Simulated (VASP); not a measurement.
# Band structure: compounds in the zincblende structure

TB-mBJ, VASP 6.6.1. Cutoff, mesh and other numerical settings are chosen for each system.

| System | Smallest gap over path and mesh (eV) |
|---|---|
| AlN | 4.821 |
| GaN | 2.863 |
| SiC | 2.348 |
| BP | 2.081 |
| AlP | 2.394 |
| GaP | 2.381 |
| InP | 1.665 |
| BeS | 4.351 |

## Input for AlP

INCAR.step1:
```
ISMEAR = 0 ; SIGMA = 0.03
LWAVE = T ; LCHARG = F
NBANDS = 26 ; PREC = Accurate
LASPH = T ; LREAL = F
ALGO = Normal ; EDIFF = 1E-7
NELM = 120 ; GGA_COMPAT = F
ENCUT = 510 ; EFERMI = MIDGAP
GGA = PE
```

INCAR.step2, as INCAR.step1 but for:
```
- LWAVE = T
- GGA = PE
+ METAGGA = MBJ
+ LWAVE = F
+ LMIXTAU = T
+ ISTART = 1
```

KPOINTS:
```
Automatic mesh
0
Gamma
  9 9 9
  0 0 0
```

KPOINTS_OPT:
```
path GXWKGLUWLK,UX
32
line-mode
reciprocal
 0.0000000000  0.0000000000  0.0000000000  G
 0.5000000000  0.0000000000  0.5000000000  X

 0.5000000000  0.0000000000  0.5000000000  X
 0.5000000000  0.2500000000  0.7500000000  W

 0.5000000000  0.2500000000  0.7500000000  W
 0.3750000000  0.3750000000  0.7500000000  K

 0.3750000000  0.3750000000  0.7500000000  K
 0.0000000000  0.0000000000  0.0000000000  G

 0.0000000000  0.0000000000  0.0000000000  G
[... 6 lines left out ...]
 0.5000000000  0.2500000000  0.7500000000  W

 0.5000000000  0.2500000000  0.7500000000  W
 0.5000000000  0.5000000000  0.5000000000  L

 0.5000000000  0.5000000000  0.5000000000  L
 0.3750000000  0.3750000000  0.7500000000  K

 0.6250000000  0.2500000000  0.6250000000  U
 0.5000000000  0.0000000000  0.5000000000  X
```

POSCAR:
```
AlP
1.0
    0.0000000000      2.7255000000      2.7255000000
    2.7255000000      0.0000000000      2.7255000000
    2.7255000000      2.7255000000      0.0000000000
P Al
1 1
Direct
    0.7500000000      0.7500000000      0.7500000000
    0.0000000000      0.0000000000      0.0000000000
```

Commands (each step's output is kept before the next begins):
```
cat potpaw_PBE.64/P/POTCAR potpaw_PBE.64/Al/POTCAR > POTCAR
cp INCAR.step1 INCAR
mpirun -np 1 vasp_std > vasp.out
cp INCAR.step2 INCAR
mpirun -np 1 vasp_std > vasp.out
```

Time and hardware: 8 timed runs behind this (TB-mBJ band structure; inputs of 2 atoms) took 54 s to 6.6 min of wall time each (median 4.1 min), on one MPI rank of various AMD EPYC and Intel Xeon processors. The hosts were shared, so the times are rough.
